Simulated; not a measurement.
# VClO: one geometry, two states, part 2 of 2

An SCF can end in more than one state. Here VClO, a database entry, slightly rescaled, is run from each state found earlier: which lies lowest, and what else changes?

DFT, PBE, with U_eff = 1.93 eV on V d, plane waves, PAW. The steps go on from the part before.

### 4 Run from state B

Input file input.yaml:

```yaml
crystal:
  lattice:
    - [7.5572655, 0.0, 0.0]
    - [0.0, 3.29880637, 0.0]
    - [0.0, 0.0, 7.9071389]
  atoms:
    - { symbol: V, position: [0.0, 0.5, 0.1148], spin: 2.0 }
    - { symbol: V, position: [0.5, 0.5, 0.1148], spin: 2.0 }
    - { symbol: V, position: [0.25, 0.0, 0.8852], spin: 2.0 }
    - { symbol: V, position: [0.75, 0.0, 0.8852], spin: 2.0 }
    - { symbol: Cl, position: [0.0, 0.0, 0.3279], spin: 0.0 }
    - { symbol: Cl, position: [0.5, 0.0, 0.3279], spin: 0.0 }
    - { symbol: Cl, position: [0.25, 0.5, 0.6721], spin: 0.0 }
    - { symbol: Cl, position: [0.75, 0.5, 0.6721], spin: 0.0 }
    - { symbol: O, position: [0.0, 0.0, 0.9542], spin: 0.0 }
    - { symbol: O, position: [0.5, 0.0, 0.9542], spin: 0.0 }
    - { symbol: O, position: [0.25, 0.5, 0.0458], spin: 0.0 }
    - { symbol: O, position: [0.75, 0.5, 0.0458], spin: 0.0 }
kpoints:
  mp_grid: { grid: [3, 6, 3], shift: [0, 0, 0] }
magnetization:
  spin_polarized: true
scf:
  occupations: { method: fermi_dirac }
  lower_state_search: "off"
  max_iter: 200
hamiltonian:
  pseudopotentials: { kind: paw }
  xc: pbe
  hubbard:
    projectors: all-electron-ortho-atomic
    sites: [{ species: V, l: d, u_eff: 1.93 }]
basis:
  ecutwfc: 420
  fft_grid_basis: typed
output:
  forces: true
  stress: true
  eigenvalues: true
  bader: true
  populations: true
  elf: true
  write_potential: true
  volumetric_format: npy
  dos:
    e_range: [-12, 8]
    de: 0.05
    projected: { site_lists: { Cl: [Cl], O: [O], V: [V] } }
checkpoint:
  read: saved_state
```

Run with:

```bash
> dft run input.yaml --threads 2 --pin off --max-ram 5120MiB --backend cpu --events-out ev --progress --plain --runs-dir out
```

Log:

```text
Warning: checkpoint.read: basis.xc_grid differs: saved 1, current 2 (points along each axis for each point of the dense box; where the key is left out runs that use forces, runs that use the stress, dielectric runs by a finite field, finite-displacement phonons, runs of phonons.displacement_patterns under a GGA or a meta-GGA, phonons by method: dfpt, dielectric runs by the response, runs on support functions, runs on PAW files under a meta-GGA or a hybrid on one, runs at kind: all_electron or under a hybrid on a GGA, runs under a text's formulas of a gradient, and runs on PAW files that evaluate rPW86 or Becke's exchange or LYP's correlation can take a finer level, which can go by the root key accuracy; a number is taken as typed: the saved number, typed, holds this deck to the state's level, where the deck is accepted there); the SCF iterates at this deck's level from the saved density; a trajectory continued from that state goes on on another energy surface; basis.xc_grid: 1, typed and accepted, keeps it on the saved one
Warning: RAYON_NUM_THREADS=2 ignored (pool sized by the plan → 2); use --threads N
V: projections on atomic orbitals take those of the free atom [Ne] 3s2 3p6 3d3 4s2, of charge +0.00 (hamiltonian.pseudopotentials.projection_atoms); the dataset's partial waves leave at most 5.8e-7 of an orbital's norm unspanned inside its sphere
Cl: projections on atomic orbitals take those of the free atom [Ne] 3s2 3p5, of charge +0.00 (hamiltonian.pseudopotentials.projection_atoms); the dataset's partial waves leave at most 2.1e-7 of an orbital's norm unspanned inside its sphere
O: projections on atomic orbitals take those of the free atom [He] 2s2 2p4, of charge +0.00 (hamiltonian.pseudopotentials.projection_atoms); the dataset's partial waves leave at most 1.9e-8 of an orbital's norm unspanned inside its sphere
Engine: dft, aarch64-unknown-linux-gnu
Pseudopotentials: kind: paw
Pseudopotential: V, paw, valence charge 13, recommended cutoff 420 eV (normal), V.paw
Pseudopotential: Cl, paw, valence charge 7, recommended cutoff 420 eV (normal), Cl.paw
Pseudopotential: O, paw, valence charge 6, recommended cutoff 420 eV (normal), O.paw
Functional definition: PBE
  parameter kappa = 0.804
  parameter beta = 0.06672455060314922
  exchange = pbe_x(kappa = kappa, mu = beta*pi^2/3)
  correlation = pbe_c(beta = beta)
Crystal: 12 atoms, lattice volume = 197.125 Å³
Basis set: ecut = 420 eV, 3873 PW (Γ), exchange–correlation on 108×48×108 points (8 copies of the dense FFT grid, shifted against one another)
Bands: 68, of which v1, the nominal top of the filled ones, is band 52 counted from 1 (51 counted from 0)
Symmetry: 16 space group operations
Space group: Pmmn (ITA 59), of the structure as read, at distance tolerance 5.8e-5 Å
Magnetic group: BNS 59.405 (UNI 503), of the structure as read, at distance tolerance 5.8e-5 Å
k-points: 16 of 54
Non-local potential: V, projectors of the file, l = 0: 3, l = 1: 2, l = 2: 3, l = 3: 1
Non-local potential: Cl, projectors of the file, l = 0: 2, l = 1: 2, l = 2: 2
Non-local potential: O, projectors of the file, l = 0: 2, l = 1: 2, l = 2: 1
PAW form: soft (Blöchl's): semilocal exchange-correlation on the pseudo side does not see the compensation charge
PAW one-centre angular grid: V, 590 points (default); XC on 64 Gauss nodes
PAW one-centre angular grid: Cl, 110 points (default); XC on 64 Gauss nodes
PAW one-centre angular grid: O, 110 points (default); XC on 64 Gauss nodes
Initial density: read from a saved state, or passed on in memory by an earlier SCF of this step, an earlier step, the calling program or the single point that the run made first
Starting moments: Σ|m| = 8 μB on 4 of 12 sites; this step starts from the density that it was given
Initial wavefunctions: pseudopotential atomic-orbital guess
Functional: x = pbe(κ = 0.804, μ = 0.2195149727645171), c = pbe(β = 0.06672455060314922)
iter 1 solved again at ethr=8.48e-6 eV; its pass at ethr=3.10e-3 eV (dr2=8.82e-3 eV) is discarded
SCF iter   1: F=—  HF=-18243.687192 eV  |F-HF|=—  |Δ(HF+E_count)|=         —  Δρ=7.09e-3 (↑7.09e-3 ↓2.12e-3)  dr2=9.18e-3  dr2_m=2.20e-2  M=8.000 μB ∫|m|=8.274 μB  β_m=0.30  ethr=8.48e-6  ⟨swp⟩=2.7  Hψ=12054  notcnv=0
preconditioner: auto → Resta (q_TF=auto, 2.452 Å⁻¹)  ε∞=6.4  [insulator: Δε(μ)=0.789 eV  Ē_g=9.624 eV  σ=0.100 eV  W_gap=0.96  n_scr=44 (ndim 8)  ℏωp=22.4 eV  f_vac=0.115  D(μ)=0.14/eV (n_scr^D=0)  ε∞_Penn≈6.4]
spin=Collinear: Resta preconditioning applied to the charge; magnetization (m = ρ↑ − ρ↓) channel mixes plain (no charge-response kernel on spin).
SCF iter   2: F=—  HF=-18243.865292 eV  |F-HF|=—  |Δ(HF+E_count)|=   1.78e-1  Δρ=5.00e-3 (↑5.00e-3 ↓1.49e-3)  dr2=4.40e-3  dr2_m=1.08e-2  M=8.000 μB ∫|m|=8.266 μB  β_m=0.30  ethr=8.48e-6  ⟨swp⟩=2.0  Hψ=3111  notcnv=0
SCF iter   3: F=—  HF=-18243.991494 eV  |F-HF|=—  |Δ(HF+E_count)|=   1.26e-1  Δρ=1.89e-3 (↑1.89e-3 ↓1.38e-3)  dr2=1.21e-4  dr2_m=4.75e-3  M=8.000 μB ∫|m|=8.255 μB  β_m=1.00  ethr=4.23e-6  ⟨swp⟩=3.0  Hψ=4510  notcnv=0
SCF iter   4: F=—  HF=-18244.106601 eV  |F-HF|=—  |Δ(HF+E_count)|=   1.15e-1  Δρ=1.37e-4 (↑1.37e-4 ↓8.66e-5)  dr2=8.45e-5  dr2_m=5.20e-6  M=8.000 μB ∫|m|=8.255 μB  β_m=1.00  ethr=1.17e-7  ⟨swp⟩=3.4  Hψ=5315  notcnv=0
SCF iter   5: F=—  HF=-18244.106748 eV  |F-HF|=—  |Δ(HF+E_count)|=   1.47e-4  Δρ=8.35e-5 (↑8.35e-5 ↓7.71e-5)  dr2=6.15e-5  dr2_m=1.59e-7  M=8.000 μB ∫|m|=8.256 μB  β_m=0.30  ethr=8.12e-8  ⟨swp⟩=2.0  Hψ=2949  notcnv=0
Mixer restart at iter 5: flushing history
spin-set hold released at iteration 5 (site moments contracting): the magnetisation degrees of freedom join the quasi-Newton model from the next iteration; the mixer history was flushed
SCF iter   6: F=—  HF=-18244.106788 eV  |F-HF|=—  |Δ(HF+E_count)|=   3.95e-5  Δρ=6.16e-5 (↑6.16e-5 ↓5.80e-5)  dr2=4.19e-5  dr2_m=1.01e-7  M=8.000 μB ∫|m|=8.256 μB  β_m=0.65  ethr=5.91e-8  ⟨swp⟩=1.1  Hψ=2179  notcnv=0
SCF iter   7: F=—  HF=-18244.106862 eV  |F-HF|=—  |Δ(HF+E_count)|=   7.48e-5  Δρ=1.80e-5 (↑1.80e-5 ↓1.74e-5)  dr2=5.50e-6  dr2_m=6.24e-9  M=8.000 μB ∫|m|=8.256 μB  β_m=0.74  ethr=4.03e-8  ⟨swp⟩=2.0  Hψ=3176  notcnv=0
SCF iter   8: F=—  HF=-18244.106870 eV  |F-HF|=—  |Δ(HF+E_count)|=   7.51e-6  Δρ=1.43e-5 (↑1.43e-5 ↓1.17e-5)  dr2=1.16e-6  dr2_m=8.17e-9  M=8.000 μB ∫|m|=8.256 μB  β_m=0.65  ethr=5.29e-9  ⟨swp⟩=2.0  Hψ=3202  notcnv=0
SCF iter   9: F=-18244.106870 eV  HF=-18244.106870 eV  |F-HF|=1.34e-7  |Δ(HF+E_count)|=   1.15e-8  Δρ=4.36e-6 (↑4.36e-6 ↓4.11e-6)  dr2=6.70e-8  dr2_m=1.68e-9  M=8.000 μB ∫|m|=8.256 μB  ethr=9.62e-11  ⟨swp⟩=6.2  Hψ=13062  notcnv=0
SCF 1 converged in 9 iterations: F = -18244.106870 eV  dr2 = 6.70e-8
SCF converged after 9 iterations
Magnetization: 8.0000 μB (56.0000 up, 48.0000 down)
Absolute magnetization: 8.2587 μB (∫|ρ↑−ρ↓|, with the PAW one-centre terms)
Spin contamination: 0.0425 ħ² per cell (⟨S²⟩ above its minimum at these occupations)
Per-site moments (μB) at R_I (Å): [(1.518785253540635, 0.8111881074209446), (1.5187852535406348, 0.8111881074209446), (1.5187852535406345, 0.8111881074209446), (1.5187852535406343, 0.8111881074209446), (-0.003158559891409717, 0.9726426315445624), (-0.0031585598914096987, 0.9726426315445624), (-0.0031585598914098453, 0.9726426315445623), (-0.0031585598914098453, 0.9726426315445623), (-0.0028209271212646055, 0.8111881074209446), (-0.002820927121265001, 0.8111881074209446), (-0.0028209271212643002, 0.8111881074209446), (-0.002820927121264509, 0.8111881074209446)]
Free energy (F): -18244.106870 eV
Harris-Foulkes:  -18244.106870 eV  (|F-HF|=1.34e-7)
Internal energy: -18244.097902 eV  (E = F + TS)
E sigma→0 (E₀):  -18244.102386 eV
Entropy (-TS):   -0.008968 eV (-0.747 meV/atom)
Fermi energy:    7.315958 eV
--- Per-component energies (eV) ---
  E_band       = -1183.916729
  E_kinetic    = 2686.038565
  E_local      = -12977.670453  (includes V_loc(G=0)·N_el)
  E_nonlocal   = 129.211073
  E_hartree    = 5712.918130
  E_xc         = -1242.716357
  E_vxc        = -1522.270745  (∫ρ·V_xc dr)
  E_hubbard    = 4.322593  (on-site DFT+U / exact-exchange correction)
  E_vhub       = -4.294656  (the Hubbard potential's part of the band-sum identity)
  E_paw        = -7722.727884  (= ΣΔE_a)
  E_vpaw       = -920.763638  (= ΣTr[D̂ρ^β])
  E_aug_tail   = 0.011435  (compensation charges beyond the density's cutoff)
  E_ewald      = -4833.485003
  E_smearing   = -0.008968  (= −TS)
  E_closure    = -0.000000  (closes the sum)
  Σ components = -18244.106870   (vs F -18244.106870, Δ=0.00e0)
--- Forces (eV/Å), atoms counted from 1 ---
  atom   1  V      0.00000000     0.00000000     0.13896049
  atom   2  V      0.00000000     0.00000000     0.13896049
  atom   3  V      0.00000000     0.00000000    -0.13896049
  atom   4  V      0.00000000     0.00000000    -0.13896049
  atom   5  Cl    -0.00000000     0.00000000     0.31146196
  atom   6  Cl    -0.00000000     0.00000000     0.31146196
  atom   7  Cl     0.00000000    -0.00000000    -0.31146196
  atom   8  Cl     0.00000000    -0.00000000    -0.31146196
  atom   9  O     -0.00000000     0.00000000    -0.07148267
  atom  10  O     -0.00000000     0.00000000    -0.07148267
  atom  11  O     -0.00000000     0.00000000     0.07148267
  atom  12  O     -0.00000000     0.00000000     0.07148267
  max |Σ_I F_I| component: 4.16e-17 eV/Å
--- Stress (GPa, compression-positive) ---
        3.876209       0.000000       0.000000
       -0.000000       5.469970       0.000000
        0.000000       0.000000       4.908030
  P = ⅓ Tr σ = 4.7514 GPa (47.514 kbar)
--- Band table (eV; the first three rows and the last of 32) ---
  k-point 0 ↑: bands = ["-58.3621", "-58.3487", "-58.3487", "-58.3388", "-32.3731", "-32.3731", "-32.3475", "-32.3253", "-32.2585", "-32.2454", "-32.2454", "-32.2429", "-32.0016", "-31.9716", "-31.9716", "-31.9443", "-12.5211", "-11.5915", "-11.5915", "-11.2492", "-8.5081", "-8.3543", "-8.3028", "-8.3028", "0.6664", "0.7765", "0.9428", "0.9428", "1.5323", "1.5323", "1.5757", "1.5955", "1.8599", "1.8599", "3.1499", "3.2192", "3.3327", "3.3327", "3.9363", "3.9363", "4.0329", "4.0529", "4.0627", "4.1638", "4.1638", "4.3405", "4.3838", "4.8368", "5.1581", "5.4749", "5.6388", "5.6388", "5.9906", "6.2223", "6.6755", "6.6755", "8.3533", "8.3533", "8.7656", "9.0805", "9.4415", "9.9679", "9.9914", "10.1351", "10.1351", "10.2332", "10.2606", "10.2606"]
  k-point 1 ↑: bands = ["-58.3620", "-58.3487", "-58.3487", "-58.3388", "-32.3731", "-32.3731", "-32.3475", "-32.3253", "-32.2585", "-32.2454", "-32.2454", "-32.2429", "-32.0016", "-31.9716", "-31.9716", "-31.9443", "-12.5204", "-11.5914", "-11.5914", "-11.2492", "-8.5649", "-8.3034", "-8.3034", "-8.2945", "0.5319", "0.7765", "0.9950", "0.9950", "1.5973", "1.6056", "1.6056", "1.7651", "1.8593", "1.8593", "2.8013", "2.8013", "3.1828", "3.3443", "3.9702", "3.9998", "4.1347", "4.1657", "4.1666", "4.1666", "4.3665", "4.4212", "4.4212", "4.7636", "5.1581", "5.4907", "5.6327", "5.6327", "5.9905", "6.2339", "6.6718", "6.6718", "8.3066", "8.3066", "8.7159", "9.1312", "9.4028", "9.8804", "10.0934", "10.1349", "10.1349", "10.1842", "10.1842", "10.3098"]
  k-point 2 ↑: bands = ["-58.3591", "-58.3479", "-58.3479", "-58.3390", "-32.3643", "-32.3643", "-32.3400", "-32.3185", "-32.2630", "-32.2526", "-32.2526", "-32.2471", "-32.0154", "-31.9881", "-31.9881", "-31.9661", "-12.4007", "-11.5430", "-11.5430", "-11.3009", "-8.4158", "-8.2651", "-8.2178", "-8.2178", "0.7289", "0.7550", "0.7550", "0.8852", "1.3937", "1.3937", "1.5839", "1.8465", "2.1812", "2.1812", "2.8268", "3.1390", "3.3055", "3.3055", "3.4657", "3.5329", "3.5721", "3.5721", "3.8601", "3.9563", "3.9563", "4.1020", "4.3124", "4.4176", "5.5927", "5.9579", "6.0554", "6.0554", "6.0857", "6.5635", "6.6753", "6.6753", "8.2144", "8.2144", "8.6879", "8.9815", "9.2879", "9.6185", "9.7129", "9.7129", "9.9992", "10.1950", "10.5427", "10.5427"]
  k-point 15 ↓: bands = ["-56.4572", "-56.4572", "-56.4569", "-56.4569", "-30.7120", "-30.7120", "-30.6888", "-30.6888", "-30.5446", "-30.5446", "-30.5412", "-30.5412", "-29.8244", "-29.8244", "-29.8222", "-29.8222", "-11.6225", "-11.6225", "-11.4479", "-11.4479", "-7.9943", "-7.9943", "-7.9379", "-7.9379", "0.6896", "0.6896", "1.2976", "1.2976", "1.8903", "1.8903", "2.1158", "2.1158", "2.1512", "2.1512", "2.2460", "2.2460", "3.3849", "3.3849", "3.4357", "3.4357", "3.6786", "3.6786", "3.9574", "3.9574", "4.2515", "4.2515", "4.5311", "4.5311", "8.8419", "8.8419", "9.1032", "9.1032", "10.1044", "10.1044", "10.2474", "10.2474", "10.4545", "10.4545", "10.6777", "10.6777", "10.6821", "10.6821", "10.7850", "10.7850", "11.3248", "11.3248", "11.4390", "11.4390"]
Occupation matrices written to <dir>
--- Löwdin populations: 12 sites ---
  site symbol       q [e]    m [muB]
     0      V     11.7578     1.9985
     1      V     11.7578     1.9985
     2      V     11.7578     1.9985
     3      V     11.7578     1.9985
     4     Cl      7.3415    -0.0057
     5     Cl      7.3415    -0.0057
     6     Cl      7.3415    -0.0057
     7     Cl      7.3415    -0.0057
     8      O      6.7952    -0.0087
     9      O      6.7952    -0.0087
    10      O      6.7952    -0.0087
    11      O      6.7952    -0.0087
  spilling = 0.004057 (of n_electrons = 104.000000)
--- Bader charges: 12 sites ---
  site symbol  charge [e]  shift [e]    m [muB]
     0      V      1.8317     0.0004     1.8703
     1      V      1.8317     0.0004     1.8703
     2      V      1.8317     0.0004     1.8703
     3      V      1.8317     0.0004     1.8703
     4     Cl     -0.6028     0.0006     0.0507
     5     Cl     -0.6028     0.0006     0.0507
     6     Cl     -0.6028     0.0006     0.0507
     7     Cl     -0.6028     0.0006     0.0507
     8      O     -1.2289     0.0002     0.0790
     9      O     -1.2289     0.0002     0.0790
    10      O     -1.2289     0.0002     0.0790
    11      O     -1.2289     0.0002     0.0790
  estimated error of the sums over rays = 3.3e-4 e
```

It took 67 s on 2 threads of Arm Neoverse V2, shared host; peak memory 0.76 GiB.

### 5 What state B looks like

States per cell by energy window, from dos.tsv and pdos.tsv (tetrahedra; eV from the Fermi level):

```csv
from,to,total,up,down,Cl p,O p,V d
-8.0,-7.0,0.74,0.74,0.00,0.03,0.49,0.17
-7.0,-6.0,5.57,3.21,2.36,0.33,3.85,1.04
-6.0,-5.0,11.91,6.23,5.68,3.36,5.90,2.19
-5.0,-4.0,9.56,4.54,5.02,4.47,3.29,1.52
-4.0,-3.0,15.68,7.74,7.94,9.43,4.45,1.44
-3.0,-2.0,4.55,1.56,3.00,3.24,0.95,0.31
-2.0,-1.0,3.96,3.96,0.00,0.36,0.37,3.18
-1.0,0.0,4.03,4.03,0.00,0.43,0.60,2.93
0.0,1.0,2.53,2.53,0.00,0.11,0.11,2.25
1.0,2.0,3.97,1.51,2.46,0.14,0.20,3.49
```

On the mesh the valence top lies at -0.36 eV and the conduction bottom at 0.42 eV on this scale. The bands computed are complete only to about 2.9 eV above the Fermi level.

By element, from the tables in the log (a charge is positive for electrons lost): Löwdin charges also hold the electrons that the projection spills.

```csv
element,atoms,Bader charge (e),Bader volume (Å³),Löwdin charge (e),"Bader moment, size (μB)"
V,4,+1.83,8.6,+1.24,1.87
Cl,4,-0.60,28.7,-0.34,0.05
O,4,-1.23,12.0,-0.79,0.08
```

The Löwdin projection spills 0.4 % of the electrons and depends on the orbitals chosen; where it disagrees with Bader's partition, neither is an observable.

Eigenvalues of the corrected shells' occupation matrices:

```csv
atom,shell,spin,eigenvalues
V1,d,up,0.15 0.26 0.27 0.99 0.99
V1,d,down,0.07 0.08 0.11 0.21 0.22
V2,d,up,0.15 0.26 0.27 0.99 0.99
V2,d,down,0.07 0.08 0.11 0.21 0.22
V3,d,up,0.15 0.26 0.27 0.99 0.99
V3,d,down,0.07 0.08 0.11 0.21 0.22
V4,d,up,0.15 0.26 0.27 0.99 0.99
V4,d,down,0.07 0.08 0.11 0.21 0.22
```

The main site moments: V1 up, V2 up, V3 up, V4 up.

### 6 Results

What follows sums up all 2 parts.

```csv
state,free energy (meV/atom),largest site moment (μB),size of the net moment (μB/cell),gap (eV),pressure (GPa),largest force (eV/Å),SCF cycles
A,0.0,1.50,0.00,1.25,4.6,0.31,11
B,2.6,1.52,8.00,0.78,4.8,0.31,9
```

State A lies lowest, 2.6 meV per atom under state B. Gaps that take in a band path and gaps read on the mesh alone aren't sampled alike. Every run converged, so convergence alone does not show that a state is the lowest.
